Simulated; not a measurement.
A first try at a relaxation of cell and ions of NaMgF₃, space group Pm-3m, using the DFT code, driven from Python.

`namgf3_vcrelax.py`
```python
# -*- coding: utf-8 -*-
'''Relax cell and ions of NaMgF3.'''

import dft as az
from ase import Atoms
from ase.io import write
import matplotlib.pyplot as plt
import numpy as np

def edges_and_angles(cell):
    cell = np.asarray(cell)
    a, b, c = np.linalg.norm(cell, axis=1)
    cosines = cell[1] @ cell[2] / (b * c), cell[0] @ cell[2] / (a * c), cell[0] @ cell[1] / (a * b)
    return (a, b, c, *np.degrees(np.arccos(cosines)))

atoms = Atoms(
    ['Na', 'Mg', 'F', 'F', 'F'],
    scaled_positions=[
        (0.0, 0.0, 0.0),
        (0.5, 0.5, 0.5),
        (0.5, 0.5, 0.0),
        (0.0, 0.5, 0.5),
        (0.0, 0.0, 0.0),
    ],
    cell=[
        (3.876, 0.0, 0.0),
        (0.0, 3.876, 0.0),
        (0.0, 0.0, 3.876),
    ],
    pbc=True,
)
crystal = az.Crystal.from_ase(atoms)

# every cell quantity that the symmetry leaves free
setup = crystal.calculation()
setup = setup.functional(az.Functional.LDA)
setup = setup.basis(550)
setup = setup.kpoints(density=2.3)
setup = setup.occupations('fixed')
setup = setup.scf(max_iterations=65)
setup = setup.relax(force_tolerance=0.03, max_steps=30, cell=True)
steps = []


def collect(event):
    if event['event'] == 'relax_step':
        steps.append(event['data'])


res = setup.session().plan().execute(on_event=collect)
r = res.report
for s in steps:
    flag = '' if s['accepted'] else '  (rejected)'
    print('step %2d  E = %.5f eV  largest force component = %.4f eV/A%s' % (s['step'], s['lagrangian_ev'], s['allowed_force_max_ev_ang'], flag))

first, last = steps[0], steps[-1]
symbols = [site.symbol for site in res.lattice.sites]
print(f'energy gained {first["lagrangian_ev"] - last["lagrangian_ev"]:.4f} eV in {len(steps) - 1} steps')
for label, vectors in (('before', first['cell_ang']), ('after', res.lattice.cell_ang)):
    print(label, 'a b c (A) {:.4f} {:.4f} {:.4f}  angles {:.2f} {:.2f} {:.2f}'.format(*edges_and_angles(vectors)), f' V = {abs(np.linalg.det(vectors)):.3f} A^3')
print('final stress xx yy zz (GPa, compression positive):', np.round(np.diag(r['stress_gpa']), 3) + 0.0)

fig, (top, bottom) = plt.subplots(2, 1, sharex=True, figsize=(4.5, 4))
top.plot([s['lagrangian_ev'] - last['lagrangian_ev'] for s in steps], 'o-')
top.set_ylabel('E - E(final) (eV)')
bottom.semilogy([max(s['allowed_force_max_ev_ang'], 1e-6) for s in steps], 's-')
bottom.set(xlabel='step', ylabel='largest force (eV/A)')
fig.tight_layout()
fig.savefig('relax.png', dpi=100)

change = np.array(last['positions_ang']) @ np.linalg.inv(last['cell_ang']) - np.array(first['positions_ang']) @ np.linalg.inv(first['cell_ang'])
moved = np.linalg.norm(change @ np.array(last['cell_ang']), axis=1)
print('displacement within the cell, strain taken out (A):', ' '.join(f'{s}:{d:.3f}' for s, d in zip(symbols, moved)))

relaxed = Atoms(symbols, positions=[site.position_ang for site in res.lattice.sites], cell=res.lattice.cell_ang, pbc=True)
write('relaxed.vasp', relaxed, format='vasp')

print('atom   start x y z (A)              end x y z (A)')
for symbol, a, b in zip(symbols, first['positions_ang'], last['positions_ang']):
    print(f'{symbol:3s}', ' '.join(f'{v:8.4f}' for v in a), '  ', ' '.join(f'{v:8.4f}' for v in b))

for key in ('converged', 'n_iterations', 'n_electrons', 'n_kpoints', 'n_pw', 'n_symmetry_ops', 'free_energy_ev', 'fermi_energy_ev'):
    print(f'{key:18s} {r[key]}')
```

```console
$ python namgf3_vcrelax.py
Traceback (most recent call last):
  File "namgf3_vcrelax.py", line 50, in <module>
    res = setup.session().plan().execute(on_event=collect)
          ~~~~~~~~~~~~~^^
  ...
dft.RefusalError: atoms 0 (Na) and 4 (F) coincide: fractional positions [0.0, 0.0, 0.0] and [0.0, 0.0, 0.0] are 0.00e0 Å apart, within the symmetry tolerance 1e-5 (fractional) on every axis — remove the duplicate or separate the sites (indices count the expanded atom list at the failing check: the typed cell's during the `space_group:` round-trip, otherwise the final one with `supercell:` and `defects:` applied)
```
(Library frames cut from the traceback.)

What is wrong, and how is it mended?

The fault: two atoms stand on one site, or all but. Mended:

```diff
--- before
+++ after
@@ -22,3 +22,3 @@
         (0.0, 0.5, 0.5),
-        (0.0, 0.0, 0.0),
+        (0.5, 0.0, 0.5),
     ],
```

With that change:

```console
$ python namgf3_vcrelax.py
step  1  E = -5757.30212 eV  largest force component = 0.0000 eV/A
step  2  E = -5757.31310 eV  largest force component = 0.0000 eV/A
step  3  E = -5757.32065 eV  largest force component = 0.0000 eV/A
step  4  E = -5757.32068 eV  largest force component = 0.0000 eV/A
step  5  E = -5757.32056 eV  largest force component = 0.0000 eV/A
energy gained 0.0184 eV in 4 steps
before a b c (A) 3.8760 3.8760 3.8760  angles 90.00 90.00 90.00  V = 58.231 A^3
after a b c (A) 3.8304 3.8304 3.8304  angles 90.00 90.00 90.00  V = 56.198 A^3
final stress xx yy zz (GPa, compression positive): [-0.004 -0.004 -0.004]
displacement within the cell, strain taken out (A): Na:0.000 Mg:0.000 F:0.000 F:0.000 F:0.000
atom   start x y z (A)              end x y z (A)
Na    0.0000   0.0000   0.0000     -0.0000  -0.0000  -0.0000
Mg    1.9380   1.9380   1.9380      1.9152   1.9152   1.9152
F     1.9380   1.9380   0.0000      1.9152   1.9152   0.0000
F     0.0000   1.9380   1.9380      0.0000   1.9152   1.9152
F     1.9380   0.0000   1.9380      1.9152   0.0000   1.9152
converged          True
n_iterations       4
n_electrons        40.0
n_kpoints          10
n_pw               1647
n_symmetry_ops     48
free_energy_ev     -5757.320556658175
fermi_energy_ev    1.9292301416739195
```

File `relaxed.vasp` afterwards:
```text
Na Mg F
 1.0000000000000000
     3.8303571033344674   -0.0000000000000000    0.0000000000000000
    -0.0000000000000000    3.8303571033344674    0.0000000000000000
     0.0000000000000000    0.0000000000000000    3.8303571033344674
 Na  Mg  F
   1   1   3
Cartesian
 -0.0000000000000000 -0.0000000000000000 -0.0000000000000000
  1.9151785516672337  1.9151785516672337  1.9151785516672337
  1.9151785516672337  1.9151785516672337  0.0000000000000000
  0.0000000000000000  1.9151785516672337  1.9151785516672337
  1.9151785516672337  0.0000000000000000  1.9151785516672337
```

Caveats:
- Total energies depend on the potentials; only differences at equal settings carry meaning. A total without «per atom» is that of the cell as typed.
- Forces vanish by symmetry, so the ions can't move, and the end may be a saddle.
- With fixed filling the reported Fermi level is the top filled level among the k-points of the SCF.
- The zero of the levels is a convention of the potentials, so an absolute Fermi energy is no work function.
- Energies along a relaxation are free energies. Rows at an unchanged volume are solved on a plane-wave basis chosen afresh for that cell, so the energy jumps there and such rows are no steps of the walk.
- Of the deposited cell: it was measured well above room temperature.
- The starting cell is as deposited in a crystallographic database; the results hold for this polymorph, which needn't be the stable one.
- Finished in 7.2 s on 1 thread of Arm Neoverse V1, with other jobs on the host, peak memory 0.45 GiB.

(A comment or docstring line of the script was reworded after the run, the code is as it ran; lines on the test bed's own set-up are left out of the output.)
